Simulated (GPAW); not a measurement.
Nb3In: relaxation of cell and atoms with PBEsol+D3

Crystal: Nb3In.

```
In Nb
1.0
     5.30300    0.00000    0.00000
     0.00000    5.30300    0.00000
     0.00000    0.00000    5.30300
In Nb
2 6
Direct
  0.50000 0.50000 0.50000
  0.00000 0.00000 0.00000
  0.00000 0.50000 0.25000
  0.00000 0.50000 0.75000
  0.50000 0.25000 0.00000
  0.75000 0.00000 0.50000
  0.50000 0.75000 0.00000
  0.25000 0.00000 0.50000
```

```json
{"Program": "GPAW 26.7.0", "Task": "relaxation of cell and atoms", "Functional": "PBEsol", "Dispersion": "D3", "Potentials or basis": "PAW data sets generated in the run's folder for this functional", "Cutoff": "600 eV", "Basis": "pw", "k mesh": "4 × 4 × 4", "Occupations": "fermi-dirac, width 0.05 eV", "Spin": "no spin polarisation", "Maxiter": "150", "Optimizer": "BFGS", "Fmax": "0.02 eV/Å", "Max steps": "60", "Convergence": "density=1e-05 forces=0.0001"}
```

```
Relaxed volume                         : 17.50 Å³/atom
Relaxed cell                           : a = 5.193 Å, b = 5.193 Å, c = 5.193 Å, α = 90.00°, β = 90.00°, γ = 90.00°
Space group after relaxing (to 0.05 Å) : Pm-3n (No. 223)
Energy gained by relaxing              : 37.0 meV/atom
Ionic steps                            : 4
Pressure after relaxing                : -0.1 GPa
Band gap on the k mesh                 : none (metal or under the smearing width)
Dispersion energy per atom             : -0.439 eV
```

The path:
```tsv
step	energy change (eV)	largest force (eV/Å)	pressure (GPa)	volume (Å³)
1	0.0000	0.0000	-9.72	149.13
2	-0.0527	0.0000	-8.91	148.23
3	-0.2943	0.0001	0.85	139.32
4	-0.2961	0.0000	-0.06	140.03
```

Final structure:
```
CELL_PARAMETERS angstrom
5.19281 0.00000 0.00000
0.00000 5.19281 0.00000
0.00000 0.00000 5.19281
ATOMIC_POSITIONS crystal
In 0.50000 0.50000 0.50000
In 0.00000 0.00000 0.00000
Nb 0.00000 0.50000 0.25000
Nb 0.00000 0.50000 0.75000
Nb 0.50000 0.25000 0.00000
Nb 0.75000 0.00000 0.50000
Nb 0.50000 0.75000 0.00000
Nb 0.25000 0.00000 0.50000
```

Levels at points of the mesh, in eV from the Fermi level:
```tsv
k point	band 48	band 49	band 50	band 51	band 52	band 53	band 54	band 55	band 56	band 57
(0.00, 0.00, 0.00)	-1.55	-1.48	-0.40	-0.40	-0.40	-0.04	-0.04	2.52	2.52	2.52
(0.50, 0.00, 0.00)	-0.91	-0.79	-0.79	-0.78	-0.78	-0.24	-0.24	1.72	1.72	2.36
(0.50, 0.50, 0.00)	-0.91	0.13	0.13	0.34	0.34	0.73	0.80	0.83	0.83	0.92
(0.50, 0.50, 0.50)	-1.38	0.22	0.22	0.22	0.22	0.30	0.30	0.30	0.30	0.30
```

Run time: 5.6 min on 1 thread of Arm Neoverse V2, on a shared host, peak memory 0.41 GiB.

Caveat: the real-space grid changes only in steps as the cell moves; pairwise dispersion overbinds metals, which lowers pressure and volume.
